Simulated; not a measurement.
# FeCo (Wairauite): structure and electronic properties

The task, for FeCo (Wairauite): relax cell and atoms, compute bands, density of states and charges and fit an equation of state.

Method: DFT r2SCAN, scalar-relativistic, plane waves, PAW.

**1. Starting point**

The structure is cubic, space group Pm-3m (No. 221). Conventional cell: a = 2.857 Å, b = 2.857 Å, c = 2.857 Å, α = 90.00°, β = 90.00°, γ = 90.00°. Around Fe (site symmetry m-3m) lie 8 Co at 2.47 Å. Co (site symmetry m-3m) is surrounded by 8 Fe at 2.47 Å.

As a file:

```
Fe Co
1.0
     2.85700    0.00000    0.00000
     0.00000    2.85700    0.00000
     0.00000    0.00000    2.85700
Fe Co
1 1
Direct
  0.50000 0.50000 0.50000
  0.00000 0.00000 0.00000
```

The structure comes from the Crystallography Open Database.

**2. Probe: one point at the start**

input.yaml

```yaml
crystal:
  lattice:
    - [2.857, 0.0, 0.0]
    - [0.0, 2.857, 0.0]
    - [0.0, 0.0, 2.857]
  atoms:
    - { symbol: Fe, position: [0.5, 0.5, 0.5], spin: 4.0 }
    - { symbol: Co, position: [0.0, 0.0, 0.0], spin: 3.0 }
basis:
  ecutwfc: 500
kpoints:
  mp_grid: { grid: [6, 6, 6] }
hamiltonian:
  xc: r2scan
scf:
  occupations: { method: gaussian, width: 0.1 }
  lower_state_search: "off"
output:
  forces: true
  stress: true
  eigenvalues: true
  populations: true
magnetization:
  spin_polarized: true
```

The run is started by

```console
$ dft run input.yaml --threads 1 --pin off --max-ram 2560MiB --backend cpu --events-out ev --progress --plain --runs-dir out
```

Output, cut to the lines that bear on the results:

```text
Warning: RAYON_NUM_THREADS=1 ignored (pool sized by the plan → 1); use --threads N
[...]
Pseudopotentials: kind: paw
Pseudopotential: Fe, paw, valence charge 16, recommended cutoff 500 eV (meta_gga), Fe.paw
Pseudopotential: Co, paw, valence charge 17, recommended cutoff 500 eV (meta_gga), Co.paw
Functional definition: r2SCAN
[...]
Crystal: 2 atoms, lattice volume = 23.320 Å³
Basis set: ecut = 500 eV, 619 PW (Γ), exchange–correlation on 96×96×96 points (64 copies of the dense FFT grid, shifted against one another)
Bands: 24, of which v1, the nominal top of the filled ones, is band 17 counted from 1 (16 counted from 0)
Symmetry: 48 space group operations
Space group: Pm-3m (ITA 221), of the structure as read, at distance tolerance 2.9e-5 Å
Magnetic group: BNS 221.92 (UNI 1594), of the structure as read, at distance tolerance 2.9e-5 Å
k-points: 20 of 216
[...]
Starting moments: Σ|m| = 7 μB on 2 of 2 sites
[...]
SCF iter   1: F=-9616.314020 eV  HF=-9617.094818 eV  |F-HF|=7.81e-1  |Δ(HF+E_count)|=         —  Δρ=1.03e-1 (↑8.50e-2 ↓1.03e-1)  dr2=1.90e0  dr2_τ=4.09e-2  dr2_m=1.42e0  M=5.056 μB ∫|m|=5.310 μB  β_m=1.08  ethr=3.10e-3  ⟨swp⟩=5.3  Hψ=3819  notcnv=0
[...]
spin-set hold released at iteration 1 (the charge has settled, or the pull on large starting moments outlasts its swing): the magnetisation degrees of freedom join the quasi-Newton model from the next iteration; the mixer history was flushed
[...]
SCF iter  13: F=-9617.910781 eV  HF=-9617.910781 eV  |F-HF|=1.10e-7  |Δ(HF+E_count)|=   1.55e-7  Δρ=6.30e-6 (↑4.37e-6 ↓6.30e-6)  dr2=6.96e-9  dr2_τ=3.47e-10  dr2_m=1.38e-9  M=4.861 μB ∫|m|=5.376 μB  ethr=1.76e-10  ⟨swp⟩=4.5  Hψ=3256  notcnv=0
[...]
this state was not tested for a lower state beside it, because the mixer in use, unlike msr1, does not test its closes by its own steps (another_mixer; see scf.mixing.algorithm and scf.lower_state_search)
SCF converged after 13 iterations
Magnetization: 4.8611 μB (18.9306 up, 14.0694 down)
Absolute magnetization: 5.3771 μB (∫|ρ↑−ρ↓|, with the PAW one-centre terms)
Spin contamination: 0.1620 ħ² per cell (⟨S²⟩ above its minimum at these occupations)
Per-site moments (μB) at R_I (Å): [(3.1227028123334795, 1.0206217636775083), (1.9672824862233729, 1.0206217636775083)]
Free energy (F): -9617.910781 eV
[...]
E sigma→0 (E₀):  -9617.909874 eV
Entropy (-TS):   -0.001813 eV (-0.907 meV/atom)
Fermi energy:    18.143472 eV
[...]
--- Forces (eV/Å), atoms counted from 1 ---
  atom   1  Fe     0.00000000    -0.00000000    -0.00000000
  atom   2  Co    -0.00000000    -0.00000000    -0.00000000
[...]
--- Stress (GPa, compression-positive) ---
       -3.885914       0.000000       0.000000
       -0.000000      -3.885914       0.000000
        0.000000       0.000000      -3.885914
  P = ⅓ Tr σ = -3.8859 GPa (-38.859 kbar)
--- Band table (eV; the first three rows and the last of 40) ---
[... band rows left out ...]
[...]
--- Löwdin populations: 2 sites ---
  site symbol       q [e]    m [muB]
     0     Fe     15.6657     3.1466
     1     Co     16.7656     1.9469
  spilling = 0.017234 (of n_electrons = 33.000000)
```

It took 12 s on 1 thread of Arm Neoverse N1, shared host; peak memory 0.4 GiB.

By site:

```tsv
atom	moment in the atom's sphere (μB)	Löwdin electrons
Fe1	3.12	15.67
Co2	1.97	16.77
```

The Löwdin counts miss 0.57 of the 33 electrons, which the atomic orbitals do not span, so they are no charges.

The probe gives pressure -3.9 GPa, largest force 0.00 eV/Å, gap on this mesh none (metal). The gap decides the next run's mesh: 14×14×14 points.

**3. Full relaxation**

input.yaml

```yaml
crystal:
  lattice:
    - [2.857, 0.0, 0.0]
    - [0.0, 2.857, 0.0]
    - [0.0, 0.0, 2.857]
  atoms:
    - { symbol: Fe, position: [0.5, 0.5, 0.5], spin: 3.43 }
    - { symbol: Co, position: [0.0, 0.0, 0.0], spin: 2.16 }
basis:
  ecutwfc: 500
kpoints:
  mp_grid: { grid: [14, 14, 14] }
hamiltonian:
  xc: r2scan
scf:
  occupations: { method: gaussian, width: 0.1 }
output:
  forces: true
  stress: true
  eigenvalues: true
  populations: true
  write_density: true
  write_potential: true
  elf: true
  volumetric_format: npy
magnetization:
  spin_polarized: true
relax:
  adjacent_minimum: "off"
  f_tol: 0.005
  max_steps: 80
  cell: { stress_tol: 0.05 }
```

The run is started by

```console
$ dft run input.yaml --threads 1 --pin off --max-ram 2560MiB --backend cpu --events-out ev --progress --plain --runs-dir out
```

Output:

```text
Warning: RAYON_NUM_THREADS=1 ignored (pool sized by the plan → 1); use --threads N
Engine: dft, aarch64-unknown-linux-gnu
Pseudopotentials: kind: paw
Pseudopotential: Fe, paw, valence charge 16, recommended cutoff 500 eV (meta_gga), Fe.paw
Pseudopotential: Co, paw, valence charge 17, recommended cutoff 500 eV (meta_gga), Co.paw
Functional definition: r2SCAN
  parameter k0 = 0.174
  parameter k1 = 0.065
  parameter a1 = 4.9479
  exchange = r2scan_x(k0 = k0, k1 = k1, a1 = a1)
  correlation = r2scan_c
Crystal: 2 atoms, lattice volume = 23.320 Å³
Basis set: ecut = 500 eV, 619 PW (Γ), exchange–correlation on 96×96×96 points (64 copies of the dense FFT grid, shifted against one another)
Bands: 24, of which v1, the nominal top of the filled ones, is band 17 counted from 1 (16 counted from 0)
Symmetry: 48 space group operations
Space group: Pm-3m (ITA 221), of the structure as read, at distance tolerance 2.9e-5 Å
Magnetic group: BNS 221.92 (UNI 1594), of the structure as read, at distance tolerance 2.9e-5 Å
k-points: 120 of 2744
Non-local potential: Fe, projectors of the file, l = 0: 3, l = 1: 2, l = 2: 3, l = 3: 1
Non-local potential: Co, projectors of the file, l = 0: 3, l = 1: 2, l = 2: 3, l = 3: 1
PAW form: soft (Blöchl's): semilocal exchange-correlation on the pseudo side does not see the compensation charge
PAW frozen core: Fe, regenerated for the run's functional (the file was generated under x = pbe(κ = 0.804, μ = 0.2195149727645171), c = pbe(β = 0.06672455060314922))
PAW frozen core: Co, regenerated for the run's functional (the file was generated under x = pbe(κ = 0.804, μ = 0.2195149727645171), c = pbe(β = 0.06672455060314922))
PAW one-centre angular grid: Fe, 590 points (default); XC on 160 Gauss nodes
PAW one-centre angular grid: Co, 590 points (default); XC on 160 Gauss nodes
Initial density: superposition of atomic densities (chi_scale 0.1, normalization cell)
Starting moments: Σ|m| = 5.59 μB on 2 of 2 sites
Initial wavefunctions: pseudopotential atomic-orbital guess
Functional: x = r2scan, c = r2scan; τ floored in thin density (d = 2e-4 eV/Å³)
SCF iter   1: F=—  HF=-9616.979124 eV  |F-HF|=—  |Δ(HF+E_count)|=         —  Δρ=8.58e-2 (↑2.86e-2 ↓8.58e-2)  dr2=1.70e0  dr2_τ=1.39e-2  dr2_m=2.63e-1  M=5.102 μB ∫|m|=5.295 μB  β_m=1.00  ethr=3.10e-3  ⟨swp⟩=5.3  Hψ=21453  notcnv=0
Mixer restart at iter 1: flushing history
preconditioner: auto → none  [metal: Δε(μ)=0.007 eV  Ē_g=10.661 eV  σ=0.100 eV  W_gap=0.04  n_scr=6 (ndim 8)  ℏωp=31.7 eV  f_vac=0.000  D(μ)=1.01/eV (n_scr^D=6)  sad-step TF]
SCF iter   2: F=—  HF=-9616.898327 eV  |F-HF|=—  |Δ(HF+E_count)|=   8.08e-2  Δρ=2.94e-2 (↑1.25e-2 ↓2.94e-2)  dr2=2.44e-1  dr2_τ=1.05e-2  dr2_m=2.60e-2  M=4.966 μB ∫|m|=5.403 μB  β_m=1.00  ethr=3.10e-3  ⟨swp⟩=2.9  Hψ=11890  notcnv=0  defer=456  κ⁻¹=1.0e0(r=1)
SCF iter   3: F=—  HF=-9617.338633 eV  |F-HF|=—  |Δ(HF+E_count)|=         —  Δρ=1.04e-2 (↑1.04e-2 ↓1.03e-2)  dr2=2.36e-2  dr2_τ=7.99e-4  dr2_m=3.86e-4  M=4.925 μB ∫|m|=5.452 μB  β_m=1.00  ethr=7.38e-4  ⟨swp⟩=2.6  Hψ=9530  notcnv=0  defer=459
Mixer restart at iter 3: flushing history
SCF iter   4: F=—  HF=-9617.555938 eV  |F-HF|=—  |Δ(HF+E_count)|=   2.17e-1  Δρ=1.12e-2 (↑7.45e-3 ↓1.12e-2)  dr2=2.65e-2  dr2_τ=4.69e-4  dr2_m=1.70e-3  M=4.912 μB ∫|m|=5.438 μB  β_m=1.00  ethr=7.15e-5  ⟨swp⟩=2.2  Hψ=10628  notcnv=0  defer=454  κ⁻¹=1.0e0(r=1)
SCF iter   5: F=—  HF=-9617.626749 eV  |F-HF|=—  |Δ(HF+E_count)|=   7.08e-2  Δρ=8.74e-3 (↑6.41e-3 ↓8.74e-3)  dr2=1.45e-2  dr2_τ=3.95e-4  dr2_m=7.42e-4  M=4.907 μB ∫|m|=5.434 μB  β_m=1.00  ethr=7.15e-5  ⟨swp⟩=1.7  Hψ=6825  notcnv=0  defer=454  κ⁻¹=1.7e-2(r=2)
SCF iter   6: F=—  HF=-9617.833227 eV  |F-HF|=—  |Δ(HF+E_count)|=   2.06e-1  Δρ=4.58e-3 (↑3.01e-3 ↓4.58e-3)  dr2=5.43e-3  dr2_τ=9.86e-5  dr2_m=2.37e-4  M=4.877 μB ∫|m|=5.412 μB  β_m=1.00  ethr=4.39e-5  ⟨swp⟩=2.2  Hψ=11297  notcnv=0  defer=454  κ⁻¹=1.3e-3(r=3)
SCF iter   7: F=—  HF=-9617.878765 eV  |F-HF|=—  |Δ(HF+E_count)|=   4.55e-2  Δρ=3.10e-3 (↑1.30e-3 ↓3.10e-3)  dr2=2.42e-3  dr2_τ=2.76e-5  dr2_m=3.93e-4  M=4.855 μB ∫|m|=5.397 μB  β_m=1.00  ethr=1.65e-5  ⟨swp⟩=2.0  Hψ=11620  notcnv=0  defer=455  κ⁻¹=2.7e-4(r=4)
SCF iter   8: F=—  HF=-9617.881870 eV  |F-HF|=—  |Δ(HF+E_count)|=   3.11e-3  Δρ=8.92e-4 (↑4.99e-4 ↓8.92e-4)  dr2=2.10e-4  dr2_τ=2.33e-6  dr2_m=2.31e-5  M=4.851 μB ∫|m|=5.393 μB  β_m=1.00  ethr=7.33e-6  ⟨swp⟩=2.2  Hψ=8201  notcnv=0  defer=455  κ⁻¹=2.5e-4(r=5)
SCF iter   9: F=—  HF=-9617.882743 eV  |F-HF|=—  |Δ(HF+E_count)|=   8.73e-4  Δρ=1.56e-4 (↑1.56e-4 ↓1.52e-4)  dr2=3.70e-6  dr2_τ=1.42e-7  dr2_m=5.56e-7  M=4.847 μB ∫|m|=5.389 μB  β_m=1.00  ethr=6.36e-7  ⟨swp⟩=2.0  Hψ=9501  notcnv=0  defer=455  κ⁻¹=6.5e-5(r=6)
SCF iter  10: F=—  HF=-9617.882767 eV  |F-HF|=—  |Δ(HF+E_count)|=   2.34e-5  Δρ=1.46e-4 (↑9.98e-5 ↓1.46e-4)  dr2=2.74e-6  dr2_τ=5.27e-8  dr2_m=7.96e-7  M=4.847 μB ∫|m|=5.389 μB  β_m=1.00  ethr=1.12e-8  ⟨swp⟩=2.0  Hψ=9486  notcnv=0  defer=455  κ⁻¹=9.1e-6(r=7)
SCF iter  11: F=—  HF=-9617.882801 eV  |F-HF|=—  |Δ(HF+E_count)|=   3.43e-5  Δρ=6.17e-5 (↑2.72e-5 ↓6.17e-5)  dr2=9.99e-7  dr2_τ=1.05e-8  dr2_m=1.19e-7  M=4.846 μB ∫|m|=5.387 μB  β_m=1.00  ethr=8.29e-9  ⟨swp⟩=2.0  Hψ=9738  notcnv=0  defer=455  κ⁻¹=1.5e-6(r=8)
SCF iter  12: F=—  HF=-9617.882802 eV  |F-HF|=—  |Δ(HF+E_count)|=   5.66e-7  Δρ=1.32e-5 (↑1.10e-5 ↓1.32e-5)  dr2=2.68e-8  dr2_τ=8.74e-10  dr2_m=5.48e-10  M=4.846 μB ∫|m|=5.387 μB  β_m=1.00  ethr=3.03e-9  ⟨swp⟩=2.3  Hψ=8172  notcnv=0  defer=455  κ⁻¹=1.4e-6(r=8)
SCF iter  13: F=—  HF=-9617.882802 eV  |F-HF|=—  |Δ(HF+E_count)|=   1.43e-7  Δρ=5.68e-6 (↑5.10e-6 ↓5.68e-6)  dr2=7.41e-9  dr2_τ=2.67e-10  dr2_m=2.48e-10  M=4.846 μB ∫|m|=5.387 μB  β_m=1.00  ethr=8.12e-11  ⟨swp⟩=2.0  Hψ=9743  notcnv=0  defer=455  κ⁻¹=2.3e-7(r=8)
SCF iter  14: F=-9617.882802 eV  HF=-9617.882802 eV  |F-HF|=3.55e-9  |Δ(HF+E_count)|=   5.45e-8  Δρ=1.96e-6 (↑1.96e-6 ↓1.48e-6)  dr2=1.79e-9  dr2_τ=2.23e-11  dr2_m=6.23e-11  M=4.846 μB ∫|m|=5.387 μB  ethr=2.25e-11  ⟨swp⟩=9.4  Hψ=36183  notcnv=0
SCF 1 converged in 14 iterations: F = -9617.882802 eV  dr2 = 1.79e-9
relax step   1: F+E_penalty+E_count = -9617.88280176 eV  Δ(F+E_penalty+E_count) = +0.000e0 eV  max|allowed force component| = 2.268e-29 eV/Å  Δτ_max = 0.0000 Å  P = -3.719 GPa  Ω = 23.320 Å³  (14 SCF iters, dr2 threshold 1.00e-7 eV, accepted)
[... 22 lines left out ...]
relax step   2: F+E_penalty+E_count = -9617.88773008 eV  Δ(F+E_penalty+E_count) = -4.928e-3 eV  max|allowed force component| = 2.794e-30 eV/Å  Δτ_max = 0.0000 Å  P = -1.391 GPa  Ω = 23.033 Å³  energy of the carried Pulay correction = +3.262e-4 eV  (13 SCF iters, dr2 threshold 2.00e-7 eV, accepted)
[... 17 lines left out ...]
relax step   3: F+E_penalty+E_count = -9617.88863193 eV  Δ(F+E_penalty+E_count) = -9.019e-4 eV  max|allowed force component| = 2.419e-29 eV/Å  Δτ_max = 0.0000 Å  P = +0.048 GPa  Ω = 22.865 Å³  energy of the carried Pulay correction = +5.191e-4 eV  (13 SCF iters, dr2 threshold 2.00e-7 eV, accepted)
[... 17 lines left out ...]
relax step   4: F+E_penalty+E_count = -9617.88813085 eV  Δ(F+E_penalty+E_count) = +5.011e-4 eV  max|allowed force component| = 4.602e-31 eV/Å  Δτ_max = 0.0000 Å  P = +0.029 GPa  Ω = 22.865 Å³  stress off target by 2.93e-2 GPa  SCF on the basis re-selected at this cell (its energy is not comparable with the rows above)  (13 SCF iters)
basis re-selected at this cell: Δ(F+E_penalty+E_count) = +5.011e-4 eV, ΔP = -0.019 GPa vs the last step (what re-selecting the basis moved, of the pressure what is left beyond the Pulay correction that the steps carried, after the strain that the cell walked since its last selection, with what the two solves' SCF thresholds leave and, on support functions, any second-order correction that the steps lacked; it is no measure of the basis error at this ecutwfc). This SCF's stress stands 2.93e-2 GPa from its target on what of the cell is left free (relax.cell.stress_tol is 5.00e-2 GPa) and its largest allowed force component is 4.60e-31 eV/Å (relax.f_tol is 5.00e-3 eV/Å): within both
SCF converged after 13 iterations
Stability not checked: this state was not tested for a lower state beside it, because the mixer in use, unlike msr1, does not test its closes by its own steps (another_mixer; see scf.mixing.algorithm and scf.lower_state_search)
Magnetization: 4.8219 μB (18.9109 up, 14.0891 down)
Absolute magnetization: 5.3512 μB (∫|ρ↑−ρ↓|, with the PAW one-centre terms)
Spin contamination: 0.1719 ħ² per cell (⟨S²⟩ above its minimum at these occupations)
Per-site moments (μB) at R_I (Å): [(3.095782246617371, 1.0139340203028033), (1.9619070907252696, 1.0139340203028033)]
Free energy (F): -9617.888131 eV
Harris-Foulkes:  -9617.888131 eV  (|F-HF|=0.00e0)
Internal energy: -9617.884852 eV  (E = F + TS)
E sigma→0 (E₀):  -9617.886491 eV
Entropy (-TS):   -0.003279 eV (-1.640 meV/atom)
Fermi energy:    18.631582 eV
--- Per-component energies (eV) ---
  E_band       = -525.085865
  E_kinetic    = 800.230728
  E_local      = -4983.492968  (includes V_loc(G=0)·N_el)
  E_nonlocal   = 679.893437
  E_hartree    = 2088.830233
  E_xc         = -270.378124
  E_vxc        = -397.224443  (∫ρ·V_xc dr)
  E_paw        = -2903.200321  (= ΣΔE_a)
  E_vpaw       = -828.885926  (= ΣTr[D̂ρ^β])
  E_aug_tail   = 0.000308  (compensation charges beyond the density's cutoff)
  E_vtau       = 26.732564  (kinetic-family band-sum trace: ∫τ·v_τ [+ j·A + Jᵃ·Aᵃ] dr)
  E_ewald      = -5029.183463
  E_core_change = -0.584681  (= ΣΔE_core)
  E_smearing   = -0.003279  (= −TS)
  E_closure    = 0.000000  (closes the sum)
  Σ components = -9617.888131   (vs F -9617.888131, Δ=0.00e0)
--- Forces (eV/Å), atoms counted from 1 ---
  atom   1  Fe     0.00000000     0.00000000     0.00000000
  atom   2  Co     0.00000000     0.00000000     0.00000000
  max |Σ_I F_I| component: 3.29e-30 eV/Å
--- Stress (GPa, compression-positive) ---
        0.029346       0.000000      -0.000000
        0.000000       0.029346      -0.000000
       -0.000000      -0.000000       0.029346
  P = ⅓ Tr σ = 0.0293 GPa (0.293 kbar)
--- Band table (eV; the first three rows and the last of 240) ---
  k-point 0 ↑: bands = ["-82.0462", "-74.7902", "-43.8323", "-43.8323", "-43.8323", "-39.4284", "-39.4284", "-39.4284", "8.9663", "12.2696", "12.2696", "14.6177", "14.6177", "14.6177", "15.6316", "15.6316", "16.9133", "16.9133", "16.9133", "27.7560", "27.7560", "27.7560", "33.3054", "33.3054"]
  k-point 1 ↑: bands = ["-82.0460", "-74.7900", "-43.8341", "-43.8320", "-43.8320", "-39.4316", "-39.4283", "-39.4283", "9.0744", "12.3108", "12.3150", "14.6165", "14.6165", "14.6438", "15.5907", "15.6478", "16.8373", "16.8373", "16.8852", "26.9177", "27.9477", "27.9477", "33.3414", "33.9326"]
  k-point 2 ↑: bands = ["-82.0456", "-74.7894", "-43.8392", "-43.8312", "-43.8312", "-39.4405", "-39.4282", "-39.4282", "9.3938", "12.4324", "12.4434", "14.6159", "14.6159", "14.7207", "15.4697", "15.6958", "16.6295", "16.6295", "16.8029", "25.1692", "28.5021", "28.5021", "33.4517", "34.9117"]
  k-point 119 ↓: bands = ["-78.7851", "-70.0416", "-40.6787", "-40.6787", "-40.6787", "-34.7997", "-34.7997", "-34.7997", "15.5097", "15.5097", "15.5097", "16.0872", "16.0872", "16.0872", "20.0953", "20.0953", "20.7340", "20.7340", "26.9914", "26.9914", "26.9914", "27.4868", "27.4868", "27.4868"]
--- Relaxed structure (3 steps of the walk, 3 accepted, 1 SCFs on fresh bases) ---
  F+E_penalty+E_count = -9617.88813085 eV   max|allowed force component| = 4.602e-31 eV/Å   (the final SCF, on the basis selected at the relaxed cell)
  cell:  # Å, volume = 22.8647 Å³
    - [2.838279173635602, 4.574083617919684e-34, -1.444447458290427e-34]
    - [4.574083617919684e-34, 2.838279173635602, 0.0]
    - [-1.1234591342258874e-34, 0.0, 2.838279173635602]
  atoms:
    - { symbol: Fe, position: [0.5, 0.5, 0.5] }
    - { symbol: Co, position: [-7.021970687305668e-37, 8.777463360201813e-38, -4.3887316801647716e-38] }
--- Löwdin populations: 2 sites ---
  site symbol       q [e]    m [muB]
     0     Fe     15.6779     3.1205
     1     Co     16.7739     1.9448
  spilling = 0.016614 (of n_electrons = 33.000000)
```

It took 3.5 min on 1 thread of Arm Neoverse N1, shared host; peak memory 0.56 GiB.

Relaxation path:

| step | energy from step 1 (eV/cell) | largest force component (eV/Å) | pressure (GPa) | volume (Å³) |
| --- | --- | --- | --- | --- |
| 1 | 0.0000 | 0.0000 | -3.72 | 23.32 |
| 2 | -0.0049 | 0.0000 | -1.39 | 23.03 |
| 3 | -0.0058 | 0.0000 | 0.05 | 22.86 |
| 4 | -0.0053 | 0.0000 | 0.03 | 22.86 |

Step 1 is the start. Step 4 repeats the geometry before it on a plane-wave basis chosen anew for that cell, so its energy need not be comparable with the rows above.

|  | before | after | change |
| --- | --- | --- | --- |
| a (Å) | 2.857 | 2.838 | -0.7 % |
| b (Å) | 2.857 | 2.838 | -0.7 % |
| c (Å) | 2.857 | 2.838 | -0.7 % |
| volume (Å³/atom) | 11.66 | 11.43 | -2.0 % |
| shortest distance (Å) | 2.474 | 2.458 | -0.7 % |
| space group (0.01 Å) | Pm-3m | Pm-3m | same |

The run keeps the 48 symmetry operations of the start, so it could not have lowered the symmetry.

Site by site:

```tsv
atom	moment in the atom's sphere (μB)	Löwdin electrons
Fe1	3.10	15.68
Co2	1.96	16.77
```

The Löwdin counts miss 0.55 of the 33 electrons, which the atomic orbitals do not span, so they are no charges.

Density in a lattice plane of the grid's cell (edges 2.84 and 2.84 Å, at 0.000 of the third edge), which holds Co.

Ten even steps from ' ' (0.25 e/Å³) to '@' (57.16 e/Å³):
```
##**==::..                              ..::==**
====--..                                  ..--==
::....                                      ....
                                                
                                                
                                                
                                                
                                                
                                                
                                                
                                                
                                                
                                                
                                                
                                                
                                                
::....                                      ....
====--..                                  ..--==
##**==::..                              ..::==**
@@%%++--..                              ..--++%%
```
Columns run along the first of these edges and rows up along the second, over one cell in 24 and 20 even steps from the bottom left corner. Atoms in the plane (fractional): Co at (1.00, 1.00).

ELF in the same plane.

Values, 12 rows by 12 columns:
```
0.94 0.85 0.54 0.21 0.12 0.26 0.37 0.26 0.12 0.21 0.54 0.85
0.63 0.54 0.33 0.19 0.18 0.32 0.40 0.32 0.18 0.19 0.33 0.54
0.23 0.21 0.19 0.19 0.27 0.38 0.41 0.38 0.27 0.19 0.19 0.21
0.11 0.12 0.18 0.27 0.36 0.38 0.38 0.38 0.36 0.27 0.18 0.12
0.23 0.26 0.32 0.38 0.38 0.36 0.34 0.36 0.38 0.38 0.32 0.26
0.34 0.37 0.40 0.41 0.38 0.34 0.32 0.34 0.38 0.41 0.40 0.37
0.23 0.26 0.32 0.38 0.38 0.36 0.34 0.36 0.38 0.38 0.32 0.26
0.11 0.12 0.18 0.27 0.36 0.38 0.38 0.38 0.36 0.27 0.18 0.12
0.23 0.21 0.19 0.19 0.27 0.38 0.41 0.38 0.27 0.19 0.19 0.21
0.63 0.54 0.33 0.19 0.18 0.32 0.40 0.32 0.18 0.19 0.33 0.54
0.94 0.85 0.54 0.21 0.12 0.26 0.37 0.26 0.12 0.21 0.54 0.85
0.99 0.94 0.63 0.23 0.11 0.23 0.34 0.23 0.11 0.23 0.63 0.94
```
Columns run along the first of these edges and rows up along the second, over one cell in 12 and 12 even steps from the bottom left corner. Atoms in the plane (fractional): Co at (1.00, 1.00).

Both are smooth fields of the valence electrons: close to the nuclei they are not physical.

Spin density (up less down) in a lattice plane of the grid's cell (edges 2.84 and 2.84 Å, at 0.000 of the third edge), which holds Co.

Ten even steps from '0' (-0.04 e/Å³) to '9' (8.98 e/Å³):
```
764210000000000000001246
432100000000000000000123
211000000000000000000011
100000000000000000000000
000000000000000000000000
000000000000000000000000
000000000000000000000000
000000000000000000000000
000000000000000000000000
000000000000000000000000
000000000000000000000000
000000000000000000000000
000000000000000000000000
000000000000000000000000
000000000000000000000000
100000000000000000000000
211000000000000000000011
432100000000000000000123
764210000000000000001246
985310000000000000001358
```
Columns run along the first of these edges and rows up along the second, over one cell in 24 and 20 even steps from the bottom left corner. Atoms in the plane (fractional): Co at (1.00, 1.00).

(Part 1 of 2 ends here.)
